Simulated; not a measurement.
# InGaP2: how settings move the results

One table from this session's results is given with a row withheld; the runs are named, their logs left out.

Computed with an electronic-structure code (DFT PBEsol, scalar-relativistic, plane waves, PAW, unless a step's input says otherwise).

1 further run of the same task is left out (set aside as unsound or not needed). Runs told in other sessions of the task aren't counted.

**The system as given**

The structure is trigonal, space group R3m (No. 160). Conventional cell: a = 4.055 Å, b = 4.055 Å, c = 19.903 Å, α = 90.00°, β = 90.00°, γ = 120.00°. Around In (site symmetry 3m) lie 4 P at 2.52 to 2.58 Å. Ga (site symmetry 3m) has 4 P at 2.38 to 2.45 Å in its first shell of neighbours. P (site symmetry 3m) is surrounded by 1 Ga at 2.38 Å and 3 In at 2.52 Å. Around P (site symmetry 3m) lie 3 Ga at 2.45 Å and 1 In at 2.58 Å.

Structure file:

```xyz
4
Lattice="2.0274 1.1705 6.6343 -2.0274 1.1705 6.6343 0.0000 -2.3410 6.6343" Properties=species:S:1:pos:R:3 pbc="T T T"
In    0.0000    0.0000    9.9564
Ga    0.0000    0.0000    0.0044
P     0.0000    0.0000    2.3799
P     0.0000    0.0000   12.5381
```

The structure comes from the Materials Project (structure only); it is used as listed.

**The base run, which the others are set against**

input.yaml reads:

```yaml
crystal:
  lattice:
    - [2.0273717651, 1.1705036343, 6.6343427726]
    - [-2.0273717651, 1.1705036343, 6.6343427726]
    - [0.0, -2.3410072687, 6.6343427726]
  atoms:
    - { symbol: In, position: [0.500247, 0.500247, 0.500247] }
    - { symbol: Ga, position: [0.000219, 0.000219, 0.000219] }
    - { symbol: P, position: [0.119575, 0.119575, 0.119575] }
    - { symbol: P, position: [0.629958, 0.629958, 0.629958] }
basis:
  ecutwfc: 420
kpoints:
  mp_grid: { grid: [12, 12, 12] }
hamiltonian:
  xc: pbesol
scf:
  occupations: { method: gaussian, width: 0.02 }
output:
  forces: true
  stress: true
  eigenvalues: true
  populations: true
  write_density: true
  write_potential: true
  elf: true
  volumetric_format: npy
```

Its results, from an earlier run: -2687.4373 eV/atom at zero smearing, pressure -2.60 GPa, largest force 0.057 eV/Å, gap on the mesh 0.48 eV, in 8 SCF cycles and 52 s.

The first run:

input.yaml reads:

```yaml
crystal:
  lattice:
    - [2.0273717651, 1.1705036343, 6.6343427726]
    - [-2.0273717651, 1.1705036343, 6.6343427726]
    - [0.0, -2.3410072687, 6.6343427726]
  atoms:
    - { symbol: In, position: [0.500247, 0.500247, 0.500247] }
    - { symbol: Ga, position: [0.000219, 0.000219, 0.000219] }
    - { symbol: P, position: [0.119575, 0.119575, 0.119575] }
    - { symbol: P, position: [0.629958, 0.629958, 0.629958] }
basis:
  ecutwfc: 420
kpoints:
  mp_grid: { grid: [1, 1, 1] }
hamiltonian:
  xc: pbesol
scf:
  occupations: { method: gaussian, width: 0.02 }
output:
  forces: true
  stress: true
  eigenvalues: true
```

Launch:

```sh
dft run input.yaml --threads 1 --pin off --max-ram 2560MiB --backend cpu --events-out ev --progress --plain --runs-dir out
```

Steps of the session up to this table: K-point mesh set to 1×1×1; K-point mesh set to 3×3×3; K-point mesh set to 6×6×6; K-point mesh set to 18×18×18.

One table of the session follows, with a row left open; its other results are not shown here.

It belongs to the step «The sweep of the k-point mesh side by side». 

```
    mesh  ΔE (meV/atom)  pressure (GPa)  largest change of a force component (eV/Å)  gap on the mesh (eV)
   1×1×1           4337           18.95                                       3.096                 0.165
   3×3×3            115           -2.13                                       0.118                 0.461
   6×6×6              ?               ?                                           ?                     ?
12×12×12           0.05           -2.60                                       0.000                 0.480
18×18×18           0.00           -2.60                                       0.000                 0.480
```

**Question.** Estimate the row for 6×6×6.

The run gave: ΔE (meV/atom): 3.97; pressure (GPa): -2.61; largest change of a force component (eV/Å): 0.004; gap on the mesh (eV): 0.478. In the column «ΔE (meV/atom)» it lies between 12×12×12 (0.05) and 3×3×3 (115).

Timing: 6 of the runs behind this (PBEsol single point; inputs of 4 atoms) took 0.98 s to 1.9 min of wall time each (median 6.5 s), on one thread of Arm Neoverse V2 or Intel Xeon Platinum 8375C (Ice Lake). The hosts were shared with other jobs. The program was a development build.
